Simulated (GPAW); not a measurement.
Input of a GPAW 26.7.0 run:

run.py

```python
from ase.filters import FrechetCellFilter
from ase.io import read, write
from ase.optimize import BFGS
from gpaw import GPAW, PW

atoms = read('InP.xyz')

calc = GPAW(mode=PW(600),
            xc='revPBE',
            kpts={'size': (8, 8, 8), 'gamma': True},
            occupations={'name': 'fermi-dirac', 'width': 0.05},
            nbands=18,
            convergence={'density': 1e-05, 'forces': 0.0001},
            maxiter=150,
            txt='gpaw.txt')
atoms.calc = calc
opt = BFGS(FrechetCellFilter(atoms), trajectory='relax.traj', logfile='-')
done = opt.run(fmax=0.02, steps=60)
calc.write('gs.gpw')
write('result.traj', atoms)
print('Converged:', done)
print('Cell:', atoms.cell.cellpar().round(4))
print('Volume:', round(atoms.get_volume(), 4))
print(atoms.get_scaled_positions().round(5))
```

InP.xyz

```xyz
2
Lattice="0.0000000000 2.9305000000 2.9305000000 2.9305000000 0.0000000000 2.9305000000 2.9305000000 2.9305000000 0.0000000000" Properties=species:S:1:pos:R:3 pbc="T T T"
In     0.0000000000      0.0000000000      0.0000000000
P      4.3957500000      4.3957500000      4.3957500000
```

Potentials or basis: the program's PAW data sets (release 1.2.1) made for this functional, pw.

Command:

```sh
$ OMP_NUM_THREADS=1 python run.py
```

**Question.** What does it give for the space group after relaxing (to 0.05 Å)?

**Answer.** F-43m (No. 216).

**Question.** Estimate the relaxed volume.

**Answer.** 26.89 Å³/atom.

**Question.** What does it give for the band gap on the k mesh?

**Answer.** 0.45 eV, direct.

**Question.** What does it give for the relaxed cell?

**Answer.** a = 4.237 Å, b = 4.237 Å, c = 4.237 Å, α = 60.00°, β = 60.00°, γ = 60.00°.

Step by step:
| step | energy change (eV) | largest force (eV/Å) | pressure (GPa) | volume (Å³) |
| --- | --- | --- | --- | --- |
| 1 | 0.0000 | 0.0000 | 4.40 | 50.33 |
| 2 | -0.0183 | 0.0000 | 3.30 | 51.08 |
| 3 | -0.0453 | 0.0000 | 0.24 | 53.56 |
| 4 | -0.0455 | 0.0000 | 0.02 | 53.77 |

Caveat: the real-space grid changes only in steps as the cell moves; spin-orbit coupling is left out, which moves the levels of the heavy elements. Zero-point motion and thermal expansion aren't in these numbers.

The revPBE cell relaxation behind this (2 atoms in its input) took 63 s (wall time) on one thread of Arm Neoverse V1. The host was shared, so the time is rough.
